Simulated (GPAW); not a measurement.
# InAs (F-43m) in GPAW: relaxation of cell and atoms with PBE

Aim: the relaxation of cell and atoms of InAs with PBE.

Everything below comes from runs of GPAW 26.7.0. Logs are shortened: lines on timing, memory, paths and dates and some standing lists are left out, and cuts for length are marked. The log counts tension as positive stress, the text compression.

## Step 1: Starting point

The structure is cubic, space group F-43m (No. 216). The conventional cell has a = 6.036 Å, b = 6.036 Å, c = 6.036 Å, α = 90.00°, β = 90.00°, γ = 90.00°. In (site symmetry -43m) is surrounded by 4 As at 2.61 Å. Around As (site symmetry -43m) lie 4 In at 2.61 Å.

## Step 2: Relaxation of cell and atoms, PBE

Input file run.py:

```python
from ase.filters import FrechetCellFilter
from ase.io import read, write
from ase.optimize import BFGS
from gpaw import GPAW, PW

atoms = read('InAs.xyz')

calc = GPAW(mode=PW(600),
            xc='PBE',
            kpts={'size': (6, 6, 6), 'gamma': True},
            occupations={'name': 'fermi-dirac', 'width': 0.05},
            nbands=18,
            convergence={'density': 1e-05, 'forces': 0.0001},
            maxiter=150,
            txt='gpaw.txt')
atoms.calc = calc
opt = BFGS(FrechetCellFilter(atoms), trajectory='relax.traj', logfile='-')
done = opt.run(fmax=0.02, steps=60)
calc.write('gs.gpw')
write('result.traj', atoms)
print('Converged:', done)
print('Cell:', atoms.cell.cellpar().round(4))
print('Volume:', round(atoms.get_volume(), 4))
print(atoms.get_scaled_positions().round(5))
```

Input file InAs.xyz:

```xyz
2
Lattice="0.0000000000 3.0180000000 3.0180000000 3.0180000000 0.0000000000 3.0180000000 3.0180000000 3.0180000000 0.0000000000" Properties=species:S:1:pos:R:3 pbc="T T T"
In     0.0000000000      0.0000000000      0.0000000000
As     4.5270000000      4.5270000000      4.5270000000
```

Potentials or basis: GPAW PAW data sets (gpaw-data 1.2.1), pw.

The run is started by

```bash
$ OMP_NUM_THREADS=1 python run.py
```

gpaw.txt:

```text
__  _  _
 | _ |_)|_||  |
 |__||  | ||/\| - 26.7.0

Input parameters:
  mode=PW(ecut=600.0),
  convergence={'density': 1e-05, 'forces': 0.0001},
  kpts=MonkhorstPack(size=(6, 6, 6), gamma=True),
  maxiter=150,
  nbands=18,
  occupations=Occupations(name='fermi-dirac', width=0.05),
  xc=XC(name='PBE')

Diagonalizing LCAO Hamiltonian
Converting LCAO to pw mode

                     As

       In

Atoms  # Å, Bohr magnetons
|   | symbol |        x |        y |        z |    initial magnetic moments |
|---|--------|----------|----------|----------|-----------------------------|
| 0 |     In | 0.000000 | 0.000000 | 0.000000 | ( 0.0000,  0.0000,  0.0000) |
| 1 |     As | 4.527000 | 4.527000 | 4.527000 | ( 0.0000,  0.0000,  0.0000) |

Unit cell  # Å
| periodic |        x |        y |        z |  lengths |    angles |
|----------|----------|----------|----------|----------|-----------|
|      yes | 0.000000 | 3.018000 | 3.018000 | 4.268097 | 60.000000 |
|      yes | 3.018000 | 0.000000 | 3.018000 | 4.268097 | 60.000000 |
|      yes | 3.018000 | 3.018000 | 0.000000 | 4.268097 | 60.000000 |

Number of symmetries: 24
Symmetry operations  # r_c * U_cc + t_c -> r_c
|    | kind |            matrix            |
|----|------|------------------------------|
|  0 |  E   |  1, 0, 0,  0, 1, 0,  0, 0, 1 |
|  1 |  σ   |  1, 0, 0,  0, 0, 1,  0, 1, 0 |
|  2 |  σ   |  1, 0,-1,  0, 1,-1,  0, 0,-1 |
|  3 |  C3  |  1, 0,-1,  0, 0,-1,  0, 1,-1 |
|  4 |  C3  |  1,-1, 0,  0,-1, 1,  0,-1, 0 |
|  5 |  σ   |  1,-1, 0,  0,-1, 0,  0,-1, 1 |
|  6 |  σ   |  0, 1, 0,  1, 0, 0,  0, 0, 1 |
|  7 |  C3  |  0, 1, 0,  0, 0, 1,  1, 0, 0 |
|  8 |  C2  |  0, 1,-1,  1, 0,-1,  0, 0,-1 |
[... 206 lines left out ...]
Stress tensor  # eV/Ang^3
|         x |         y |         z |
|-----------|-----------|-----------|
| -0.025653 | -0.000000 |  0.000000 |
| -0.000000 | -0.025653 |  0.000000 |
|  0.000000 |  0.000000 | -0.025653 |

Forces  # eV/Ang
|        x |        y |        z |
|----------|----------|----------|
|  0.00000 | -0.00000 |  0.00000 |  # In   0
| -0.00000 | -0.00000 | -0.00000 |  # As   1

Interpolating wave functions to new cell

                     As

       In

Atoms  # Å, Bohr magnetons
|   | symbol |         x |         y |        z |    initial magnetic moments |
|---|--------|-----------|-----------|----------|-----------------------------|
| 0 |     In | -0.000000 | -0.000000 | 0.000000 | ( 0.0000,  0.0000,  0.0000) |
| 1 |     As |  4.549859 |  4.549859 | 4.549859 | ( 0.0000,  0.0000,  0.0000) |

Unit cell  # Å
| periodic |         x |        y |         z |  lengths |    angles |
|----------|-----------|----------|-----------|----------|-----------|
|      yes | -0.000000 | 3.033240 |  3.033240 | 4.289649 | 60.000000 |
|      yes |  3.033240 | 0.000000 |  3.033240 | 4.289649 | 60.000000 |
|      yes |  3.033240 | 3.033240 | -0.000000 | 4.289649 | 60.000000 |

Number of symmetries: 24
Symmetry operations  # r_c * U_cc + t_c -> r_c
|    | kind |            matrix            |
|----|------|------------------------------|
|  0 |  E   |  1, 0, 0,  0, 1, 0,  0, 0, 1 |
|  1 |  σ   |  1, 0, 0,  0, 0, 1,  0, 1, 0 |
|  2 |  σ   |  1, 0,-1,  0, 1,-1,  0, 0,-1 |
|  3 |  C3  |  1, 0,-1,  0, 0,-1,  0, 1,-1 |
|  4 |  C3  |  1,-1, 0,  0,-1, 1,  0,-1, 0 |
|  5 |  σ   |  1,-1, 0,  0,-1, 0,  0,-1, 1 |
|  6 |  σ   |  0, 1, 0,  1, 0, 0,  0, 0, 1 |
|  7 |  C3  |  0, 1, 0,  0, 0, 1,  1, 0, 0 |
|  8 |  C2  |  0, 1,-1,  1, 0,-1,  0, 0,-1 |
[... 205 lines left out ...]
Stress tensor  # eV/Ang^3
|         x |         y |         z |
|-----------|-----------|-----------|
| -0.019444 |  0.000000 |  0.000000 |
|  0.000000 | -0.019444 | -0.000000 |
|  0.000000 | -0.000000 | -0.019444 |

Forces  # eV/Ang
|        x |       y |       z |
|----------|---------|---------|
| -0.00000 | 0.00000 | 0.00000 |  # In   0
| -0.00000 | 0.00000 | 0.00000 |  # As   1

Interpolating wave functions to new cell

                     As

       In

Atoms  # Å, Bohr magnetons
|   | symbol |         x |         y |        z |    initial magnetic moments |
|---|--------|-----------|-----------|----------|-----------------------------|
| 0 |     In | -0.000000 | -0.000000 | 0.000000 | ( 0.0000,  0.0000,  0.0000) |
| 1 |     As |  4.627026 |  4.627026 | 4.627026 | ( 0.0000,  0.0000,  0.0000) |

Unit cell  # Å
| periodic |         x |         y |        z |  lengths |    angles |
|----------|-----------|-----------|----------|----------|-----------|
|      yes | -0.000000 |  3.084684 | 3.084684 | 4.362402 | 60.000000 |
|      yes |  3.084684 | -0.000000 | 3.084684 | 4.362402 | 60.000000 |
|      yes |  3.084684 |  3.084684 | 0.000000 | 4.362402 | 60.000000 |

Number of symmetries: 24
Symmetry operations  # r_c * U_cc + t_c -> r_c
|    | kind |            matrix            |
|----|------|------------------------------|
|  0 |  E   |  1, 0, 0,  0, 1, 0,  0, 0, 1 |
|  1 |  σ   |  1, 0, 0,  0, 0, 1,  0, 1, 0 |
|  2 |  σ   |  1, 0,-1,  0, 1,-1,  0, 0,-1 |
|  3 |  C3  |  1, 0,-1,  0, 0,-1,  0, 1,-1 |
|  4 |  C3  |  1,-1, 0,  0,-1, 1,  0,-1, 0 |
|  5 |  σ   |  1,-1, 0,  0,-1, 0,  0,-1, 1 |
|  6 |  σ   |  0, 1, 0,  1, 0, 0,  0, 0, 1 |
|  7 |  C3  |  0, 1, 0,  0, 0, 1,  1, 0, 0 |
|  8 |  C2  |  0, 1,-1,  1, 0,-1,  0, 0,-1 |
[... 206 lines left out ...]
Stress tensor  # eV/Ang^3
|         x |         y |         z |
|-----------|-----------|-----------|
| -0.001523 | -0.000000 | -0.000000 |
| -0.000000 | -0.001523 |  0.000000 |
| -0.000000 |  0.000000 | -0.001523 |

Forces  # eV/Ang
|       x |        y |        z |
|---------|----------|----------|
| 0.00000 |  0.00000 | -0.00000 |  # In   0
| 0.00000 | -0.00000 | -0.00000 |  # As   1

Interpolating wave functions to new cell

                     As

       In

Atoms  # Å, Bohr magnetons
|   | symbol |        x |         y |        z |    initial magnetic moments |
|---|--------|----------|-----------|----------|-----------------------------|
| 0 |     In | 0.000000 | -0.000000 | 0.000000 | ( 0.0000,  0.0000,  0.0000) |
| 1 |     As | 4.634017 |  4.634017 | 4.634017 | ( 0.0000,  0.0000,  0.0000) |

Unit cell  # Å
| periodic |        x |         y |        z |  lengths |    angles |
|----------|----------|-----------|----------|----------|-----------|
|      yes | 0.000000 |  3.089345 | 3.089345 | 4.368994 | 60.000000 |
|      yes | 3.089345 | -0.000000 | 3.089345 | 4.368994 | 60.000000 |
|      yes | 3.089345 |  3.089345 | 0.000000 | 4.368994 | 60.000000 |

Number of symmetries: 24
Symmetry operations  # r_c * U_cc + t_c -> r_c
|    | kind |            matrix            |
|----|------|------------------------------|
|  0 |  E   |  1, 0, 0,  0, 1, 0,  0, 0, 1 |
|  1 |  σ   |  1, 0, 0,  0, 0, 1,  0, 1, 0 |
|  2 |  σ   |  1, 0,-1,  0, 1,-1,  0, 0,-1 |
|  3 |  C3  |  1, 0,-1,  0, 0,-1,  0, 1,-1 |
|  4 |  C3  |  1,-1, 0,  0,-1, 1,  0,-1, 0 |
|  5 |  σ   |  1,-1, 0,  0,-1, 0,  0,-1, 1 |
|  6 |  σ   |  0, 1, 0,  1, 0, 0,  0, 0, 1 |
|  7 |  C3  |  0, 1, 0,  0, 0, 1,  1, 0, 0 |
|  8 |  C2  |  0, 1,-1,  1, 0,-1,  0, 0,-1 |
[... 204 lines left out ...]
Stress tensor  # eV/Ang^3
|         x |         y |         z |
|-----------|-----------|-----------|
| -0.000111 |  0.000000 | -0.000000 |
|  0.000000 | -0.000111 |  0.000000 |
| -0.000000 |  0.000000 | -0.000111 |

Forces  # eV/Ang
|       x |        y |       z |
|---------|----------|---------|
| 0.00000 | -0.00000 | 0.00000 |  # In   0
| 0.00000 |  0.00000 | 0.00000 |  # As   1

# Writing to gs.gpw (mode='')
```

Wall time 29 s (1 thread of Arm Neoverse V2, shared host); peak memory 0.2 GiB.

Results:

| Property | Result |
| --- | --- |
| Free energy | -7.9389 eV |
| Relaxed volume | 29.48 Å³/atom |
| Relaxed cell | a = 4.369 Å, b = 4.369 Å, c = 4.369 Å, α = 60.00°, β = 60.00°, γ = 60.00° |
| Space group after relaxing (to 0.05 Å) | F-43m (No. 216) |
| Energy gained by relaxing | 24.5 meV/atom |
| Ionic steps | 4 |
| Pressure after relaxing | 0.0 GPa |
| Band gap on the k mesh | none (metal or under the smearing width) |

The path:
```csv
step,energy change (eV),largest force (eV/Å),pressure (GPa),volume (Å³)
1,0.0000,0.0000,4.11,54.98
2,-0.0190,0.0000,3.12,55.81
3,-0.0486,0.0000,0.24,58.70
4,-0.0489,0.0000,0.02,58.97
```

Final structure:
```xyz
2
Lattice="0.0000 3.0893 3.0893 3.0893 0.0000 3.0893 3.0893 3.0893 0.0000" Properties=species:S:1:pos:R:3 pbc="T T T"
In    0.0000    0.0000    0.0000
As    4.6340    4.6340    4.6340
```

Caveat: the real-space grid changes only in steps as the cell moves. Zero-point motion and thermal expansion aren't in these numbers.
